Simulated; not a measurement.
Here is an input file for LaCrO3, space group Pm-3m. Write the same calculation for the Python package.

```yaml
crystal:
  lattice:
    - [3.9, 0.0, 0.0]
    - [0.0, 3.9, 0.0]
    - [0.0, 0.0, 3.9]
  atoms:
    - { symbol: La, position: [0.0, 0.0, 0.0] }
    - { symbol: Cr, position: [0.5, 0.5, 0.5] }
    - { symbol: O, position: [0.5, 0.5, 0.0] }
    - { symbol: O, position: [0.0, 0.5, 0.5] }
    - { symbol: O, position: [0.5, 0.0, 0.5] }
kpoints:
  mp_grid: { grid: [6, 6, 6], shift: [0.0, 0.0, 0.0] }
hamiltonian:
  xc: pbe
  hubbard: [{ species: Cr, l: d, u_eff: 5.0 }]
magnetization:
  spin_polarized: true
  per_species: { Cr: 3.0 }
scf:
  occupations: { method: fermi_dirac, width: 0.05 }
output:
  write_density: true
  bader: true
  eigenvalues: true
```

Launched from the shell:
```console
$ dft run input.yaml --threads 1 --pin off --max-ram 3072MiB --backend cpu --events-out ev --progress --plain --runs-dir out
La: projections on atomic orbitals take those of the free atom [Kr 4d10] 4f0 5s2 5p6 5d1 6s2, of charge +0.00 (hamiltonian.pseudopotentials.projection_atoms); the dataset's partial waves leave at most 1.9e-5 of an orbital's norm unspanned inside its sphere
Cr: projections on atomic orbitals take those of the free atom [Ne] 3s2 3p6 3d5 4s1, of charge +0.00 (hamiltonian.pseudopotentials.projection_atoms); the dataset's partial waves leave at most 7.0e-7 of an orbital's norm unspanned inside its sphere
O: projections on atomic orbitals take those of the free atom [He] 2s2 2p4, of charge +0.00 (hamiltonian.pseudopotentials.projection_atoms); the dataset's partial waves leave at most 1.9e-8 of an orbital's norm unspanned inside its sphere
Engine: dft, x86_64-unknown-linux-gnu
Pseudopotentials: kind: paw
Pseudopotential: La, paw, valence charge 11, recommended cutoff 420 eV (normal), La.paw
Pseudopotential: Cr, paw, valence charge 14, recommended cutoff 420 eV (normal), Cr.paw
Pseudopotential: O, paw, valence charge 6, recommended cutoff 420 eV (normal), O.paw
Functional definition: PBE
  parameter kappa = 0.804
  parameter beta = 0.06672455060314922
  exchange = pbe_x(kappa = kappa, mu = beta*pi^2/3)
  correlation = pbe_c(beta = beta)
Crystal: 5 atoms, lattice volume = 59.319 Å³
Basis set: ecut = 420 eV, 1189 PW (Γ)
Bands: 28, of which v1, the nominal top of the filled ones, is band 22 counted from 1 (21 counted from 0)
Symmetry: 48 space group operations
Space group: Pm-3m (ITA 221), of the structure as read, at distance tolerance 3.9e-5 Å
Magnetic group: BNS 221.92 (UNI 1594), of the structure as read, at distance tolerance 3.9e-5 Å
k-points: 20 of 216
Non-local potential: La, projectors of the file, l = 0: 3, l = 1: 2, l = 2: 2, l = 3: 3
Non-local potential: Cr, projectors of the file, l = 0: 3, l = 1: 2, l = 2: 3, l = 3: 1
Non-local potential: O, projectors of the file, l = 0: 2, l = 1: 2, l = 2: 1
PAW form: soft (Blöchl's): semilocal exchange-correlation on the pseudo side does not see the compensation charge
PAW one-centre angular grid: La, 590 points (default); XC on 64 Gauss nodes
PAW one-centre angular grid: Cr, 590 points (default); XC on 64 Gauss nodes
PAW one-centre angular grid: O, 110 points (default); XC on 64 Gauss nodes
Initial density: superposition of atomic densities (chi_scale 0.1, normalization cell, long waves kept (reshape's long-wave potential 0.00 eV rms))
Starting moments: Σ|m| = 3 μB on 1 of 5 sites
Initial wavefunctions: pseudopotential atomic-orbital guess
Functional: x = pbe(κ = 0.804, μ = 0.2195149727645171), c = pbe(β = 0.06672455060314922)
SCF iter   1: F=—  HF=-11331.905995 eV  |F-HF|=—  |Δ(HF+E_count)|=         —  Δρ=4.93e-2 (↑4.93e-2 ↓4.36e-2)  dr2=5.35e0  dr2_m=3.16e-1  M=2.956 μB ∫|m|=3.412 μB  β_m=1.00  ethr=3.10e-3  ⟨swp⟩=4.2  Hψ=3819  notcnv=0
preconditioner: auto → Kerker (q_TF=auto, 2.586 Å⁻¹)  [metal: Δε(μ)=0.016 eV  Ē_g=9.945 eV  σ=0.050 eV  W_gap=0.08  n_scr=18 (ndim 8)  ℏωp=27.7 eV  f_vac=0.000  D(μ)=2.23/eV (n_scr^D=18)]
spin=Collinear: Kerker preconditioning applied to the charge; magnetization (m = ρ↑ − ρ↓) channel mixes plain (no charge-response kernel on spin).
SCF iter   2: F=—  HF=-11332.322344 eV  |F-HF|=—  |Δ(HF+E_count)|=   4.16e-1  Δρ=2.57e-2 (↑2.36e-2 ↓2.57e-2)  dr2=5.74e-1  dr2_m=1.53e-1  M=3.000 μB ∫|m|=3.404 μB  β_m=1.00  ethr=3.10e-3  ⟨swp⟩=3.0  Hψ=2455  notcnv=0  defer=1
preconditioner: auto → Resta (q_TF=auto, 2.586 Å⁻¹)  ε∞=7.6  [insulator: Δε(μ)=0.253 eV  Ē_g=10.741 eV  σ=0.050 eV  W_gap=0.83  n_scr=18 (ndim 8)  ℏωp=27.7 eV  f_vac=0.000  D(μ)=0.09/eV (n_scr^D=0)  ε∞_Penn≈7.6]
spin=Collinear: Resta preconditioning applied to the charge; magnetization (m = ρ↑ − ρ↓) channel mixes plain (no charge-response kernel on spin).
SCF iter   3: F=—  HF=-11332.786788 eV  |F-HF|=—  |Δ(HF+E_count)|=   4.64e-1  Δρ=1.33e-2 (↑1.33e-2 ↓1.23e-2)  dr2=2.97e-1  dr2_m=2.46e-3  M=3.000 μB ∫|m|=3.341 μB  β_m=1.00  ethr=1.34e-3  ⟨swp⟩=2.0  Hψ=1566  notcnv=0
SCF iter   4: F=—  HF=-11333.000965 eV  |F-HF|=—  |Δ(HF+E_count)|=   2.14e-1  Δρ=5.73e-3 (↑5.73e-3 ↓4.43e-3)  dr2=3.37e-2  dr2_m=1.79e-3  M=3.000 μB ∫|m|=3.326 μB  β_m=1.00  ethr=6.92e-4  ⟨swp⟩=3.1  Hψ=2501  notcnv=0  defer=8
SCF iter   5: F=—  HF=-11333.145610 eV  |F-HF|=—  |Δ(HF+E_count)|=   1.45e-1  Δρ=2.80e-3 (↑1.90e-3 ↓2.80e-3)  dr2=6.24e-3  dr2_m=8.09e-4  M=3.000 μB ∫|m|=3.281 μB  β_m=0.30  ethr=7.85e-5  ⟨swp⟩=2.4  Hψ=1810  notcnv=0  defer=25
SCF iter   6: F=—  HF=-11333.229760 eV  |F-HF|=—  |Δ(HF+E_count)|=   8.41e-2  Δρ=2.23e-3 (↑2.17e-3 ↓2.23e-3)  dr2=1.93e-3  dr2_m=1.56e-3  M=3.000 μB ∫|m|=3.254 μB  β_m=0.30  ethr=1.45e-5  ⟨swp⟩=2.3  Hψ=2024  notcnv=0  defer=27
SCF iter   7: F=—  HF=-11333.277372 eV  |F-HF|=—  |Δ(HF+E_count)|=   4.76e-2  Δρ=2.39e-3 (↑2.39e-3 ↓1.38e-3)  dr2=4.88e-4  dr2_m=1.85e-3  M=3.000 μB ∫|m|=3.233 μB  β_m=0.30  ethr=4.50e-6  ⟨swp⟩=2.1  Hψ=2035  notcnv=0  defer=27
SCF iter   8: F=—  HF=-11333.301524 eV  |F-HF|=—  |Δ(HF+E_count)|=   2.42e-2  Δρ=2.55e-3 (↑2.55e-3 ↓1.26e-3)  dr2=8.68e-4  dr2_m=1.95e-3  M=3.000 μB ∫|m|=3.214 μB  β_m=0.30  ethr=1.13e-6  ⟨swp⟩=2.2  Hψ=2060  notcnv=0  defer=25
SCF iter   9: F=—  HF=-11333.315188 eV  |F-HF|=—  |Δ(HF+E_count)|=   1.37e-2  Δρ=2.50e-3 (↑2.50e-3 ↓1.15e-3)  dr2=1.08e-3  dr2_m=1.78e-3  M=3.000 μB ∫|m|=3.200 μB  β_m=0.30  ethr=1.13e-6  ⟨swp⟩=2.1  Hψ=1693  notcnv=0  defer=25
SCF iter  10: F=—  HF=-11333.323360 eV  |F-HF|=—  |Δ(HF+E_count)|=   8.17e-3  Δρ=2.42e-3 (↑7.41e-4 ↓2.42e-3)  dr2=2.74e-3  dr2_m=1.08e-3  M=3.000 μB ∫|m|=3.191 μB  β_m=0.30  ethr=1.13e-6  ⟨swp⟩=2.5  Hψ=2149  notcnv=0  defer=26
SCF iter  11: F=—  HF=-11333.327241 eV  |F-HF|=—  |Δ(HF+E_count)|=   3.88e-3  Δρ=2.06e-3 (↑6.77e-4 ↓2.06e-3)  dr2=1.35e-3  dr2_m=9.43e-4  M=3.000 μB ∫|m|=3.181 μB  β_m=0.30  ethr=1.13e-6  ⟨swp⟩=2.0  Hψ=1494  notcnv=0  defer=25
SCF iter  12: F=—  HF=-11333.329690 eV  |F-HF|=—  |Δ(HF+E_count)|=   2.45e-3  Δρ=1.82e-3 (↑1.82e-3 ↓8.86e-4)  dr2=5.61e-4  dr2_m=9.84e-4  M=3.000 μB ∫|m|=3.172 μB  β_m=0.30  ethr=1.13e-6  ⟨swp⟩=2.3  Hψ=2044  notcnv=0  defer=23
SCF iter  13: F=—  HF=-11333.331297 eV  |F-HF|=—  |Δ(HF+E_count)|=   1.61e-3  Δρ=1.44e-3 (↑1.44e-3 ↓8.67e-4)  dr2=2.23e-4  dr2_m=7.19e-4  M=3.000 μB ∫|m|=3.165 μB  β_m=0.30  ethr=1.13e-6  ⟨swp⟩=2.0  Hψ=1493  notcnv=0  defer=23
SCF iter  14: F=—  HF=-11333.332246 eV  |F-HF|=—  |Δ(HF+E_count)|=   9.49e-4  Δρ=1.02e-3 (↑1.02e-3 ↓9.13e-4)  dr2=9.40e-6  dr2_m=5.05e-4  M=3.000 μB ∫|m|=3.161 μB  β_m=0.30  ethr=5.17e-7  ⟨swp⟩=2.1  Hψ=1655  notcnv=0  defer=24
[... 16 lines left out ...]
SCF iter  26: F=—  HF=-11332.142274 eV  |F-HF|=—  |Δ(HF+E_count)|=         —  Δρ=2.18e-2 (↑2.18e-2 ↓5.00e-6)  dr2=2.68e-1  dr2_m=6.43e-2  M=3.000 μB ∫|m|=3.399 μB  ethr=1.16e-4  ⟨swp⟩=2.2  Hψ=2095  notcnv=0  defer=29
Mixer restart at iter 26: flushing history
SCF iter  27: F=—  HF=-11333.333889 eV  |F-HF|=—  |Δ(HF+E_count)|=         —  Δρ=7.31e-6 (↑7.31e-6 ↓3.34e-6)  dr2=3.70e-8  dr2_m=4.32e-9  M=3.000 μB ∫|m|=3.138 μB  β_m=0.93  ethr=5.97e-11  ⟨swp⟩=7.2  Hψ=4535  notcnv=0  defer=19
SCF iter  28: F=—  HF=-11333.333889 eV  |F-HF|=—  |Δ(HF+E_count)|=   9.69e-9  Δρ=5.11e-6 (↑4.98e-6 ↓5.11e-6)  dr2=4.45e-8  dr2_m=1.05e-9  M=3.000 μB ∫|m|=3.138 μB  β_m=0.73  ethr=5.97e-11  ⟨swp⟩=2.4  Hψ=2350  notcnv=0  defer=19
SCF iter  29: F=-11333.333889 eV  HF=-11333.333889 eV  |F-HF|=4.73e-11  |Δ(HF+E_count)|=   1.12e-8  Δρ=9.56e-7 (↑9.56e-7 ↓6.30e-7)  dr2=1.94e-10  dr2_m=3.01e-10  M=3.000 μB ∫|m|=3.138 μB  ethr=5.97e-11  ⟨swp⟩=4.6  Hψ=4630  notcnv=0
SCF 1 converged in 29 iterations: F = -11333.333889 eV  dr2 = 1.94e-10
  greatest PAW one-centre occupation: 1.000 electrons in one spin orbital (limit 2), on the Cr atom at site 1 (counted from 0), in its partial waves of l = 0
the search or the solves at the SCF's close seem to have found levels that the self-consistency loop had missed (the run counts 1). By its estimate they hold under 1e-12 electrons; where the run keeps them, the occupations were computed again with them
SCF converged after 29 iterations
Magnetization: 3.0000 μB (23.0000 up, 20.0000 down)
Absolute magnetization: 3.1483 μB (∫|ρ↑−ρ↓|, with the PAW one-centre terms)
Spin contamination: 0.0177 ħ² per cell (⟨S²⟩ above its minimum at these occupations)
Per-site moments (μB) at R_I (Å): [(0.021516890716499138, 1.1375580342338585), (2.3814915432871304, 0.804375), (0.0036108774136413527, 0.804375), (0.0036108774136418033, 0.804375), (0.0036108774136415257, 0.804375)]
Free energy (F): -11333.333889 eV
Harris-Foulkes:  -11333.333889 eV  (|F-HF|=4.73e-11)
Internal energy: -11333.333889 eV  (E = F + TS)
E sigma→0 (E₀):  -11333.333889 eV
Fermi energy:    13.860988 eV
--- Per-component energies (eV) ---
  E_band       = -166.401034
  E_kinetic    = 1058.574750
  E_local      = -2874.523051  (includes V_loc(G=0)·N_el)
  E_nonlocal   = 320.429430
  E_hartree    = 1176.605392
  E_xc         = -501.151529
  E_vxc        = -609.252542  (∫ρ·V_xc dr)
  E_hubbard    = 2.664909  (on-site DFT+U / exact-exchange correction)
  E_vhub       = -5.425612  (the Hubbard potential's part of the band-sum identity)
  E_paw        = -7086.424843  (= ΣΔE_a)
  E_vpaw       = -409.422812  (= ΣTr[D̂ρ^β])
  E_aug_tail   = 0.008031  (compensation charges beyond the density's cutoff)
  E_ewald      = -3429.516980
  E_smearing   = -0.000000  (= −TS)
  E_closure    = -0.000000  (closes the sum)
  Σ components = -11333.333889   (vs F -11333.333889, Δ=0.00e0)
--- Band table (eV; the first three rows and the last of 40) ---
  k-point 0 ↑: bands = ["-59.7361", "-31.0807", "-31.0807", "-31.0807", "-18.7341", "-5.4154", "-4.1039", "-4.1039", "-2.2551", "-2.2551", "-2.2551", "8.8880", "8.8880", "8.8880", "9.2144", "9.2144", "9.2144", "10.6315", "10.6315", "10.6315", "11.8655", "11.8655", "11.8655", "14.9634", "14.9634", "15.4338", "15.4338", "16.1438"]
  k-point 1 ↑: bands = ["-59.7360", "-31.0833", "-31.0806", "-31.0806", "-18.7189", "-5.4959", "-4.2280", "-4.0908", "-2.2359", "-2.2359", "-1.9747", "8.5851", "8.6134", "8.6134", "9.0103", "9.0103", "9.2249", "10.3095", "10.9588", "10.9588", "11.1143", "11.9046", "11.9046", "15.0101", "15.4676", "15.7766", "15.8813", "16.1464"]
  k-point 2 ↑: bands = ["-59.7355", "-31.0885", "-31.0802", "-31.0802", "-18.6881", "-5.7204", "-4.2717", "-4.0643", "-2.1964", "-2.1964", "-1.5523", "8.0473", "8.2028", "8.2028", "8.6904", "8.6904", "9.2462", "9.7869", "10.0644", "11.2062", "11.2062", "12.2065", "12.2065", "15.0262", "15.7982", "16.1061", "16.1520", "16.2563"]
  k-point 19 ↓: bands = ["-56.7422", "-28.1696", "-28.1696", "-28.1696", "-18.5625", "-4.2170", "-4.2170", "-4.2170", "-2.6760", "-2.6760", "-2.6760", "6.8959", "8.7975", "8.7975", "9.4394", "9.4394", "9.4394", "11.9798", "11.9798", "11.9798", "16.0220", "16.0220", "16.0220", "16.2626", "16.4778", "16.4778", "16.4778", "17.3341"]
Occupation matrices written to <dir>
--- Bader charges: 5 sites ---
  site symbol  charge [e]  shift [e]    m [muB]
     0     La      2.0810     0.0000     0.0418
     1     Cr      1.8607     0.0023     2.7674
     2      O     -1.3139     0.0008     0.0636
     3      O     -1.3139     0.0008     0.0636
     4      O     -1.3139     0.0008     0.0636
  estimated error of the sums over rays = 5.0e-4 e
```

`scf.py`:
```python
from pathlib import Path
import sys
import warnings

import dft
import numpy as np
from pymatgen.core import Structure
from pymatgen.core import Lattice, Structure
from pymatgen.io.ase import AseAtomsAdaptor
from scipy.ndimage import map_coordinates

FUNCTIONAL = "pbe"

warnings.simplefilter("ignore", dft.DeckWarning)

pmg_structure = Structure(
    Lattice([[3.9, 0.0, 0.0], [0.0, 3.9, 0.0], [0.0, 0.0, 3.9]]),
    ["La", "Cr", "O", "O", "O"],
    [
        [0.0, 0.0, 0.0],
        [0.5, 0.5, 0.5],
        [0.5, 0.5, 0.0],
        [0.0, 0.5, 0.5],
        [0.5, 0.0, 0.5],
    ],
)
lacro3 = dft.Crystal.from_ase(AseAtomsAdaptor.get_atoms(pmg_structure)).moments(Cr=3)

model = (
    lacro3.calculation()
    .functional(FUNCTIONAL)
    .kpoints(6, center="gamma")
    .occupations(dft.OccupationsMethod.FERMI_DIRAC, width=50 * dft.meV)
    .spin("collinear")
    .hubbard("Cr", "d", u_eff=5.0)
    .density()
    .bader_charges()
    .band_table()
)
try:
    res = model.run(threads=1)
except dft.NonConvergedError as error:
    sys.exit(f"no convergence: {error}")
except dft.RefusalError as error:
    sys.exit(f"input refused: {error}")
r = res.report

print(f"free energy      {r['free_energy_ev']:.5f} eV")
print(f"per atom         {r['free_energy_ev'] / len(res.lattice.sites):.5f} eV")
print(f"SCF iterations   {r['n_iterations']}  (converged: {r['converged']})")

lines = ["| quantity | value |", "|---|---|"]
lines.append(f"| free energy per atom | {r['free_energy_ev'] / len(res.lattice.sites):.4f} eV |")
lines.append(f"| Fermi level | {r['fermi_energy_ev']:.3f} eV |")
lines.append(f"| volume per atom | {r['setup']['cell_volume_ang3'] / len(res.lattice.sites):.3f} A^3 |")
lines.append(f"| valence electrons | {r['n_electrons']:g} |")
Path("summary.md").write_text("\n".join(lines) + "\n")

final = Structure(res.lattice.cell_ang, [s.symbol for s in res.lattice.sites], [s.position_frac for s in res.lattice.sites])
rho = res.density()
total = sum(channel.density_e_per_ang3 for channel in rho.channels[:2])
grid_cell = np.asarray(rho.fft_grid_basis) @ res.lattice.cell_ang
partner = min(final.get_neighbors(final[0], 5.0), key=lambda n: n.nn_distance)
line = np.linspace(final[0].coords, partner.coords, 9)
points = (line @ np.linalg.inv(grid_cell)) * rho.dims
values = map_coordinates(total, points.T, order=3, mode="grid-wrap")
print(f"from {final[0].specie} to {partner.specie}, {partner.nn_distance:.3f} A")
for t, value in zip(np.linspace(0, partner.nn_distance, 9), values):
    print(f"{t:7.3f} A  {value:9.4f} e/A^3")

charges = res.bader_charges()
for atom in charges.atoms:
    print(f"Bader charge {atom.symbol:2s} {atom.partial_charge_e:+.3f} e")

gap = None if "band_edges_ev" not in r else r["band_edges_ev"][1] - r["band_edges_ev"][0]
print("gap on the k mesh:", "withheld (metal, or smearing too wide to tell)" if gap is None else f"{gap:.3f} eV")
print("lowest empty less highest filled band, by band count:", round(r["gap_by_band_count_ev"], 3), "eV")
```

Running `python scf.py` prints:
```text
free energy      -11333.33389 eV
per atom         -2266.66678 eV
SCF iterations   29  (converged: True)
from La to O, 2.758 A
  0.000 A     1.3716 e/A^3
  0.345 A     1.5214 e/A^3
  0.689 A     1.6046 e/A^3
  1.034 A     0.6894 e/A^3
  1.379 A     0.2205 e/A^3
  1.724 A     0.3164 e/A^3
  2.068 A     1.2668 e/A^3
  2.413 A     5.2667 e/A^3
  2.758 A     7.6765 e/A^3
Bader charge La +2.081 e
Bader charge Cr +1.861 e
Bader charge O  -1.314 e
Bader charge O  -1.314 e
Bader charge O  -1.314 e
gap on the k mesh: 2.171 eV
lowest empty less highest filled band, by band count: 2.171 eV
```

What to keep in mind:
- Absolute energies stand on the zero of these potentials, so only differences at equal settings mean something.
- Other magnetic orders than the one started from may lie lower.
- Semilocal gaps usually lie well under measured ones.
- With one magnetic atom the cell can hold only ferromagnetic order.
- An opening on this mesh may only mean that it misses a point where bands touch.
- Grid values close to the nuclei reflect the PAW or pseudopotential construction, not the all-electron fields.
- The structure is a deposited one; some such entries were measured under pressure or heat, so a shift against it needn't be the functional's error alone.
- Gaps and levels are Kohn-Sham values on a finite set of k-points, without spin-orbit coupling.
- Run time: 66 s on 1 thread of Intel(R) Xeon(R) Platinum 8259CL CPU @ 2.50GHz (Skylake/Cascade Lake) (shared host), peak memory 0.58 GiB.

(Lines on the test bed's own set-up are left out of the output.)
